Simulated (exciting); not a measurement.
# BiSe (Fm-3m) in exciting: equation of state

How stiff is BiSe in PBE, and what volume does it want? The cell is scaled to several volumes.

All numbers are computed with exciting sodium; they aren't measurements. Logs are shortened: lines on timing, memory, paths and dates and some standing lists are left out, and cuts for length are marked.

## (1) The crystal as given

The structure is cubic, space group Fm-3m (No. 225). The conventional cell has a = 5.990 Å, b = 5.990 Å, c = 5.990 Å, α = 90.00°, β = 90.00°, γ = 90.00°. Bi (site symmetry m-3m) is surrounded by 6 Se at 3.00 Å. Se (site symmetry m-3m) is surrounded by 6 Bi at 3.00 Å.

Measurements of this composition are mostly on another form, of space group No. 164.

## (2) Equation of state, PBE, 25.25 Å³/atom (volume scaled by 0.94)

input.xml reads:

```xml
<input>
  <title>BiSe</title>
  <structure speciespath="./" tshift="false">
    <crystal scale="1">
      <basevect>0.000000000000 5.544192635570 5.544192635570</basevect>
      <basevect>5.544192635570 0.000000000000 5.544192635570</basevect>
      <basevect>5.544192635570 5.544192635570 0.000000000000</basevect>
    </crystal>
    <species speciesfile="Bi.xml" rmt="2.3">
      <atom coord="0.000000000000 0.000000000000 0.000000000000"/>
    </species>
    <species speciesfile="Se.xml" rmt="2">
      <atom coord="0.500000000000 0.500000000000 0.500000000000"/>
    </species>
  </structure>
  <groundstate do="fromscratch" ngridk="8 8 8" rgkmax="9" gmaxvr="14" lmaxapw="10" lmaxmat="10" lmaxvr="8" xctype="GGA_PBE" stype="Fermi Dirac" swidth="0.00183747" nempty="10" ValenceRelativity="iora*" epsengy="1e-05" epspot="1e-05" maxscl="60" outputlevel="normal"/>
</input>
```

Potentials or basis: all-electron LAPW+lo, shipped species files, valence relativity iora*.

On the command line:

```sh
> OMP_NUM_THREADS=1 exciting_smp
```

INFO.OUT:

```text
================================================================================
EXCITING SODIUM started
[... 10 lines left out ...]

 Lattice vectors (cartesian) :
      0.0000000000      5.5441926356      5.5441926356
      5.5441926356      0.0000000000      5.5441926356
      5.5441926356      5.5441926356      0.0000000000

 Reciprocal lattice vectors (cartesian) :
     -0.5666456525      0.5666456525      0.5666456525
      0.5666456525     -0.5666456525      0.5666456525
      0.5666456525      0.5666456525     -0.5666456525

 Unit cell volume                           :     340.8355846097
 Brillouin zone volume                      :       0.7277708803

 Species :    1 (Bi)
     parameters loaded from                 :    Bi.xml
     name                                   :    bismuth
     nuclear charge                         :     -83.00000000
     electronic charge                      :      83.00000000
     atomic mass                            :  380947.92830000
     muffin-tin radius                      :       2.30000000
     # of radial points in muffin-tin       :     450

     atomic positions (lattice) :
       1 :   0.00000000  0.00000000  0.00000000

 Species :    2 (Se)
     parameters loaded from                 :    Se.xml
     name                                   :    selenium
     nuclear charge                         :     -34.00000000
     electronic charge                      :      34.00000000
     atomic mass                            :  143935.27480000
     muffin-tin radius                      :       2.00000000
     # of radial points in muffin-tin       :     350

     atomic positions (lattice) :
       1 :   0.50000000  0.50000000  0.50000000

 Total number of atoms per unit cell        :       2

 Spin treatment                             :    spin-unpolarised

 Number of Bravais lattice symmetries       :      48
 Number of crystal symmetries               :      48

 k-point grid                               :       8    8    8
 Total number of k-points                   :      29
 k-point set is reduced with crystal symmetries

 R^MT_min * |G+k|_max (rgkmax)              :       9.00000000
 Species with R^MT_min                      :       2 (Se)
 Maximum |G+k| for APW functions            :       4.50000000
 Maximum |G| for potential and density      :      14.00000000

 G-vector grid sizes                        :      36    36    36
 Total number of G-vectors                  :   15665

 Maximum angular momentum used for
     APW functions                          :      10
     computing H and O matrix elements      :      10
     potential and density                  :       8
     inner part of muffin-tin               :       2

 Total nuclear charge                       :    -117.00000000
 Total electronic charge                    :     117.00000000
 Total core charge                          :      86.00000000
 Total valence charge                       :      31.00000000

 Number of empty states                     :      10
 Total number of valence states             :      26

 Maximum Hamiltonian size                   :     572
 Maximum number of plane-waves              :     544
 Total number of local-orbitals             :      28

 Exchange-correlation type                  :      20
[... 23 lines left out ...]
+ SCF iteration number :    1                                                  +
++++++++++++++++++++++++++++++++++++++++++++++++++++++++++++++++++++++++++++++++
 Total energy                               :    -24009.76780675
 _______________________________________________________________
 Fermi energy                               :         0.31944305
 Kinetic energy                             :     27737.41046479
 Coulomb energy                             :    -51260.31755404
 Exchange energy                            :      -480.05122810
 Correlation energy                         :        -6.80948940

 DOS at Fermi energy (states/Ha/cell)       :        55.48437790

 Electron charges :
     core                                   :        86.00000000
     core leakage                           :         0.00893178
     valence                                :        31.00000000
     interstitial                           :         5.93941264
     charge in muffin-tin spheres :
                  atom     1    Bi          :        79.69258502
                  atom     2    Se          :        31.36800235
     total charge in muffin-tins            :       111.06058736
     total charge                           :       117.00000000

++++++++++++++++++++++++++++++++++++++++++++++++++++++++++++++++++++++++++++++++
+ SCF iteration number :    2                                                  +
++++++++++++++++++++++++++++++++++++++++++++++++++++++++++++++++++++++++++++++++
 Total energy                               :    -24011.31305656
 _______________________________________________________________
 Fermi energy                               :         0.31732779
 Kinetic energy                             :     27735.67622634
 Coulomb energy                             :    -51260.14587030
 Exchange energy                            :      -480.03291049
 Correlation energy                         :        -6.81050210

 DOS at Fermi energy (states/Ha/cell)       :        68.36079284

 Electron charges :
     core                                   :        86.00000000
     core leakage                           :         0.00886544
     valence                                :        31.00000000
     interstitial                           :         5.97182044
     charge in muffin-tin spheres :
                  atom     1    Bi          :        79.75407115
                  atom     2    Se          :        31.27410840
     total charge in muffin-tins            :       111.02817956
     total charge                           :       117.00000000

 RMS change in effective potential (target) :  0.279515E-01  ( 0.100000E-04)
 Absolute change in total energy   (target) :   1.54525      ( 0.100000E-04)
 Charge distance                   (target) :  0.203077E-02  ( 0.100000E-04)

++++++++++++++++++++++++++++++++++++++++++++++++++++++++++++++++++++++++++++++++
+ SCF iteration number :    3                                                  +
++++++++++++++++++++++++++++++++++++++++++++++++++++++++++++++++++++++++++++++++
 Total energy                               :    -24011.73931449
 _______________________________________________________________
 Fermi energy                               :         0.31620531
 Kinetic energy                             :     27734.98198492
 Coulomb energy                             :    -51259.88613651
 Exchange energy                            :      -480.02429083
 Correlation energy                         :        -6.81087206

 DOS at Fermi energy (states/Ha/cell)       :        72.31031480

 Electron charges :
     core                                   :        86.00000000
     core leakage                           :         0.00884150
     valence                                :        31.00000000
     interstitial                           :         5.98289148
     charge in muffin-tin spheres :
                  atom     1    Bi          :        79.77947659
                  atom     2    Se          :        31.23763193
     total charge in muffin-tins            :       111.01710852
     total charge                           :       117.00000000
[... 436 lines left out ...]
 DOS at Fermi energy (states/Ha/cell)       :        73.46326269

 Electron charges :
     core                                   :        86.00000000
     core leakage                           :         0.00882351
     valence                                :        31.00000000
     interstitial                           :         5.98410064
     charge in muffin-tin spheres :
                  atom     1    Bi          :        79.79210231
                  atom     2    Se          :        31.22379705
     total charge in muffin-tins            :       111.01589936
     total charge                           :       117.00000000

 RMS change in effective potential (target) :  0.693585E-08  ( 0.100000E-04)
 Absolute change in total energy   (target) :  0.509504E-05  ( 0.100000E-04)
 Charge distance                   (target) :  0.870130E-08  ( 0.100000E-04)

++++++++++++++++++++++++++++++++++++++++++++++++++++++++++++++++++++++++++++++++
+ SCF iteration number :   20                                                  +
++++++++++++++++++++++++++++++++++++++++++++++++++++++++++++++++++++++++++++++++
 Total energy                               :    -24011.79804881
 _______________________________________________________________
 Fermi energy                               :         0.31421336
 Kinetic energy                             :     27734.35228215
 Coulomb energy                             :    -51259.31986294
 Exchange energy                            :      -480.01950093
 Correlation energy                         :        -6.81096709

 DOS at Fermi energy (states/Ha/cell)       :        73.46324984

 Electron charges :
     core                                   :        86.00000000
     core leakage                           :         0.00882351
     valence                                :        31.00000000
     interstitial                           :         5.98410062
     charge in muffin-tin spheres :
                  atom     1    Bi          :        79.79210233
                  atom     2    Se          :        31.22379705
     total charge in muffin-tins            :       111.01589938
     total charge                           :       117.00000000

 RMS change in effective potential (target) :  0.758017E-08  ( 0.100000E-04)
 Absolute change in total energy   (target) :  0.335331E-05  ( 0.100000E-04)
 Charge distance                   (target) :  0.113281E-08  ( 0.100000E-04)

++++++++++++++++++++++++++++++++++++++++++++++++++++++++++++++++++++++++++++++++
| Convergency criteria checked for the last 2 iterations                       +
| Convergence targets achieved. Performing final SCF iteration                 +
++++++++++++++++++++++++++++++++++++++++++++++++++++++++++++++++++++++++++++++++
 Total energy                               :    -24011.79804654
 _______________________________________________________________
 Fermi energy                               :         0.31421336
 Kinetic energy                             :     27734.35228344
 Coulomb energy                             :    -51259.31986200
 Exchange energy                            :      -480.01950089
 Correlation energy                         :        -6.81096709

 DOS at Fermi energy (states/Ha/cell)       :        73.46325156

 Electron charges :
     core                                   :        86.00000000
     core leakage                           :         0.00882351
     valence                                :        31.00000000
     interstitial                           :         5.98410063
     charge in muffin-tin spheres :
                  atom     1    Bi          :        79.79210232
                  atom     2    Se          :        31.22379705
     total charge in muffin-tins            :       111.01589937
     total charge                           :       117.00000000

++++++++++++++++++++++++++++++++++++++++++++++++++++++++++++++++++++++++++++++++
[... 12 lines left out ...]
| EXCITING SODIUM stopped                                                      =
================================================================================
```

Wall time 4.4 min (1 thread of Arm Neoverse V1, shared host); peak memory 0.15 GiB.

What came out:

* Free energy: -653394.3314 eV
* Band gap on the k mesh: none (metal or under the smearing width)
* All electrons inside the program's atomic spheres: Bi 79.79; Se 31.22 (radii Bi 2.3, Se 2.0 bohr)

Caveat: the log's total energy holds no entropy term; the free energy is that total less TS from the occupations; spin-orbit coupling is left out, which moves the levels of the heavy elements.

## (3) Equation of state, PBE, 25.79 Å³/atom (volume scaled by 0.96)

Changes to input.xml since step 2:

```diff
@@ -4,5 +4,5 @@
     <crystal scale="1">
-      <basevect>0.000000000000 5.544192635570 5.544192635570</basevect>
-      <basevect>5.544192635570 0.000000000000 5.544192635570</basevect>
-      <basevect>5.544192635570 5.544192635570 0.000000000000</basevect>
+      <basevect>0.000000000000 5.583237532014 5.583237532014</basevect>
+      <basevect>5.583237532014 0.000000000000 5.583237532014</basevect>
+      <basevect>5.583237532014 5.583237532014 0.000000000000</basevect>
     </crystal>
```

Potentials or basis: all-electron LAPW+lo, shipped species files, valence relativity iora*.

On the command line:

```sh
> OMP_NUM_THREADS=1 exciting_smp
```

It took 4.3 min on 1 thread of Arm Neoverse V1, shared host; peak memory 0.15 GiB.

It converged, with:

- Free energy: -653394.4010 eV
- Band gap on the k mesh: none (metal or under the smearing width)
- All electrons inside the program's atomic spheres: Bi 79.78; Se 31.22 (radii Bi 2.3, Se 2.0 bohr)

Caveat: the log's total energy holds no entropy term; the free energy is that total less TS from the occupations; spin-orbit coupling is left out, which moves the levels of the heavy elements.

## (4) Equation of state, PBE, 26.33 Å³/atom (volume scaled by 0.98)

Changes to input.xml since step 3:

```diff
@@ -4,5 +4,5 @@
     <crystal scale="1">
-      <basevect>0.000000000000 5.583237532014 5.583237532014</basevect>
-      <basevect>5.583237532014 0.000000000000 5.583237532014</basevect>
-      <basevect>5.583237532014 5.583237532014 0.000000000000</basevect>
+      <basevect>0.000000000000 5.621743835347 5.621743835347</basevect>
+      <basevect>5.621743835347 0.000000000000 5.621743835347</basevect>
+      <basevect>5.621743835347 5.621743835347 0.000000000000</basevect>
     </crystal>
```

On the command line:

```sh
> OMP_NUM_THREADS=1 exciting_smp
```

Wall time 6 min (1 thread of Arm Neoverse V1, shared host); peak memory 0.15 GiB.

The run converged. Its results:

```
Free energy                                       : -653394.4580 eV
Band gap on the k mesh                            : none (metal or under the smearing width)
All electrons inside the program's atomic spheres : Bi 79.77; Se 31.21 (radii Bi 2.3, Se 2.0 bohr)
```

Caveat: the log's total energy holds no entropy term; the free energy is that total less TS from the occupations; spin-orbit coupling is left out, which moves the levels of the heavy elements.

## (5) Equation of state, PBE, 26.87 Å³/atom

Changes to input.xml since step 4:

```diff
@@ -4,5 +4,5 @@
     <crystal scale="1">
-      <basevect>0.000000000000 5.621743835347 5.621743835347</basevect>
-      <basevect>5.621743835347 0.000000000000 5.621743835347</basevect>
-      <basevect>5.621743835347 5.621743835347 0.000000000000</basevect>
+      <basevect>0.000000000000 5.659729743254 5.659729743254</basevect>
+      <basevect>5.659729743254 0.000000000000 5.659729743254</basevect>
+      <basevect>5.659729743254 5.659729743254 0.000000000000</basevect>
     </crystal>
```

On the command line:

```sh
> OMP_NUM_THREADS=1 exciting_smp
```

It took 4.6 min on 1 thread of Arm Neoverse V1, shared host; peak memory 0.15 GiB.

It converged, with:

```
Free energy                                       : -653394.5025 eV
Band gap on the k mesh                            : none (metal or under the smearing width)
All electrons inside the program's atomic spheres : Bi 79.76; Se 31.20 (radii Bi 2.3, Se 2.0 bohr)
```

Caveat: the log's total energy holds no entropy term; the free energy is that total less TS from the occupations; spin-orbit coupling is left out, which moves the levels of the heavy elements.

## (6) Equation of state, PBE, 27.40 Å³/atom (volume scaled by 1.02)

Changes to input.xml since step 5:

```diff
@@ -4,5 +4,5 @@
     <crystal scale="1">
-      <basevect>0.000000000000 5.659729743254 5.659729743254</basevect>
-      <basevect>5.659729743254 0.000000000000 5.659729743254</basevect>
-      <basevect>5.659729743254 5.659729743254 0.000000000000</basevect>
+      <basevect>0.000000000000 5.697212489471 5.697212489471</basevect>
+      <basevect>5.697212489471 0.000000000000 5.697212489471</basevect>
+      <basevect>5.697212489471 5.697212489471 0.000000000000</basevect>
     </crystal>
```

Potentials or basis: all-electron LAPW+lo, shipped species files, valence relativity iora*.

On the command line:

```sh
> OMP_NUM_THREADS=1 exciting_smp
```

It took 4.8 min on 1 thread of Arm Neoverse V1, shared host; peak memory 0.15 GiB.

The run converged. Its results:

| Item | Value |
| --- | --- |
| Free energy | -653394.5362 eV |
| Band gap on the k mesh | none (metal or under the smearing width) |
| All electrons inside the program's atomic spheres | Bi 79.75; Se 31.19 (radii Bi 2.3, Se 2.0 bohr) |

Caveat: the log's total energy holds no entropy term; the free energy is that total less TS from the occupations; spin-orbit coupling is left out, which moves the levels of the heavy elements.

## (7) Equation of state, PBE, 27.94 Å³/atom (volume scaled by 1.04)

Changes to input.xml since step 6:

```diff
@@ -4,5 +4,5 @@
     <crystal scale="1">
-      <basevect>0.000000000000 5.697212489471 5.697212489471</basevect>
-      <basevect>5.697212489471 0.000000000000 5.697212489471</basevect>
-      <basevect>5.697212489471 5.697212489471 0.000000000000</basevect>
+      <basevect>0.000000000000 5.734208412380 5.734208412380</basevect>
+      <basevect>5.734208412380 0.000000000000 5.734208412380</basevect>
+      <basevect>5.734208412380 5.734208412380 0.000000000000</basevect>
     </crystal>
```

On the command line:

```sh
> OMP_NUM_THREADS=1 exciting_smp
```

It took 4.1 min on 1 thread of Arm Neoverse V1, shared host; peak memory 0.15 GiB.

It converged, with:

```
Free energy                                       : -653394.5602 eV
Band gap on the k mesh                            : none (metal or under the smearing width)
All electrons inside the program's atomic spheres : Bi 79.74; Se 31.19 (radii Bi 2.3, Se 2.0 bohr)
```

Caveat: the log's total energy holds no entropy term; the free energy is that total less TS from the occupations; spin-orbit coupling is left out, which moves the levels of the heavy elements.

## (8) Equation of state, PBE, 28.48 Å³/atom (volume scaled by 1.06)

Changes to input.xml since step 7:

```diff
@@ -4,5 +4,5 @@
     <crystal scale="1">
-      <basevect>0.000000000000 5.734208412380 5.734208412380</basevect>
-      <basevect>5.734208412380 0.000000000000 5.734208412380</basevect>
-      <basevect>5.734208412380 5.734208412380 0.000000000000</basevect>
+      <basevect>0.000000000000 5.770733017752 5.770733017752</basevect>
+      <basevect>5.770733017752 0.000000000000 5.770733017752</basevect>
+      <basevect>5.770733017752 5.770733017752 0.000000000000</basevect>
     </crystal>
```

On the command line:

```sh
> OMP_NUM_THREADS=1 exciting_smp
```

It took 3.9 min on 1 thread of Arm Neoverse V1, shared host; peak memory 0.15 GiB.

It converged, with:

| Quantity | Value |
| --- | --- |
| Free energy | -653394.5754 eV |
| Band gap on the k mesh | none (metal or under the smearing width) |
| All electrons inside the program's atomic spheres | Bi 79.74; Se 31.18 (radii Bi 2.3, Se 2.0 bohr) |

Caveat: the log's total energy holds no entropy term; the free energy is that total less TS from the occupations; spin-orbit coupling is left out, which moves the levels of the heavy elements.

## (9) Equation of state, PBE

Potentials or basis: all-electron LAPW+lo, shipped species files, valence relativity iora*.

This step only gathers the single runs of the series.

Results:

| Quantity | Value |
| --- | --- |
| Equilibrium volume | outside the volumes run |

Energy against volume, from the lowest point:
| volume (Å³/atom) | energy (meV/atom) |
| --- | --- |
| 25.253 | 122.01 |
| 25.791 | 87.17 |
| 26.328 | 58.69 |
| 26.865 | 36.44 |
| 27.403 | 19.62 |
| 27.940 | 7.61 |
| 28.477 | 0.00 |

Caveat: the minimum lies near or beyond the end of the volumes run; spin-orbit coupling is left out, which moves the levels of the heavy elements.
